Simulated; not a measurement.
# MgO with Cu replacing Mg, one structure, two calculations

Cell: a supercell of MgO (rock salt type, Fm-3m) built from a refined structure from the COD, with the ions relaxed around the defect (PBE).

Space group I4/mmm (No. 139); a = 8.9456, c = 12.6510 Å.

```
site  Wyckoff  site symmetry       x       y       z
  Cu       2a          4/mmm  0.0000  0.0000  0.0000
 Mg2       8i           m2m.  0.3325  0.0000  0.0000
 Mg4      16m            ..m  0.1649  0.8351  0.1677
 Mg5      16n            .m.  0.5000  0.8335  0.1665
Mg15       4e            4mm  0.0000  0.0000  0.3360
Mg17       8h           m.2m  0.8333  0.8333  0.5000
 O28      16n            .m.  0.3330  0.0000  0.1667
 O30       4e            4mm  0.0000  0.0000  0.1765
 O32      16m            ..m  0.8321  0.8321  0.3350
 O34       8h           m.2m  0.6649  0.6649  0.5000
 O35       8j           m2m.  0.0000  0.6663  0.5000
 O41       2b          4/mmm  0.0000  0.0000  0.5000
```

One atom of each set is listed; the run and its k-mesh use a cell of 54 atoms with edges of 8.95, 8.95, 8.95 Å.

First run. The numbers come from a DFT calculation (PBE, plane waves and PAW, scalar-relativistic, collinear spin, 420 eV cutoff, Γ-centred 3×3×3 k-points, Fermi–Dirac smearing 0.01 eV). Start moments as typed (μB): 1 on each Cu, none on the rest.

| site | V_zz (10²¹ V/m²) | η | m (μB) |
| --- | --- | --- | --- |
| Cu | -20.8 | 0.00 | 0.61 |
| Mg2 | 0.081 | 0.49 | 0.00 |
| Mg4 | 0.28 | 0.67 | 0.00 |
| Mg5 | 0.048 | 0.70 | 0.00 |
| Mg15 | -0.98 | 0.00 | 0.00 |
| Mg17 | 0.49 | 0.99 | 0.00 |
| O28 | -0.16 | 0.17 | 0.00 |
| O30 | 0.49 | 0.00 | 0.00 |
| O32 | -0.16 | 0.39 | 0.00 |
| O34 | 4.44 | 0.01 | 0.08 |
| O35 | 0.33 | 0.39 | 0.00 |
| O41 | -0.18 | 0.00 | 0.00 |

Second run. The same atoms and settings, except that the functional is r2SCAN and the cutoff is 500 eV.

Question: Given the first result, estimate the second.

Answer: 

| site | V_zz | η | change of V_zz | m (μB) |
| --- | --- | --- | --- | --- |
| Cu | -24.7 | 0.00 | -3.88 | 0.68 |
| Mg2 | 0.079 | 0.58 | 0.00 | 0.00 |
| Mg4 | 0.29 | 0.65 | +0.01 | 0.00 |
| Mg5 | 0.049 | 0.71 | 0.00 | 0.00 |
| Mg15 | -1.03 | 0.00 | -0.05 | 0.00 |
| Mg17 | -0.50 | 0.99 | – | 0.00 |
| O28 | -0.17 | 0.27 | -0.01 | 0.00 |
| O30 | 0.29 | 0.00 | -0.20 | 0.00 |
| O32 | -0.20 | 0.35 | -0.04 | 0.00 |
| O34 | 4.14 | 0.02 | -0.30 | 0.08 |
| O35 | 0.31 | 0.42 | -0.02 | 0.00 |
| O41 | -0.19 | 0.00 | -0.01 | 0.00 |

The largest change of V_zz along a kept axis is on Cu, from -20.8 to -24.7. In per cent, |V_zz| changes by +19 on Cu, +5 on Mg, -7 on O (all sites that start above 0.5). On Mg17 the largest principal value lies along another axis in the second run, so the two V_zz can't be compared directly.

The defect repeats with the cell of 54 atoms, so it feels its images: sites between two images don't show the values beside a lone defect, and zeros or small values of η there can come from the images' arrangement.
For the first run: The centre was started off its lattice site, so that it could distort. With a gap of 0.1 eV on this mesh, small gradients can still move by 0.1 × 10²¹ V/m² or more as the k-mesh gets denser.
For the second run: The program didn't check the stability of this electronic state in full, so a lower one may lie near. With a gap of 0.7 eV on this mesh, small gradients can still move by 0.1 × 10²¹ V/m² or more as the k-mesh gets denser.

Cost: of two timed runs behind this (inputs of 54 atoms), the shorter needed 1.7 min of wall time and the longer 16 min, on 4 threads of Arm Neoverse V2 or Intel Xeon Platinum 8488C (Sapphire Rapids). Launch command: `dft run input.yaml --threads 4 --pin off --max-ram 10240MiB --backend cpu --events-out ev --progress --plain --runs-dir out`. The hosts were shared, and the program was a development build.
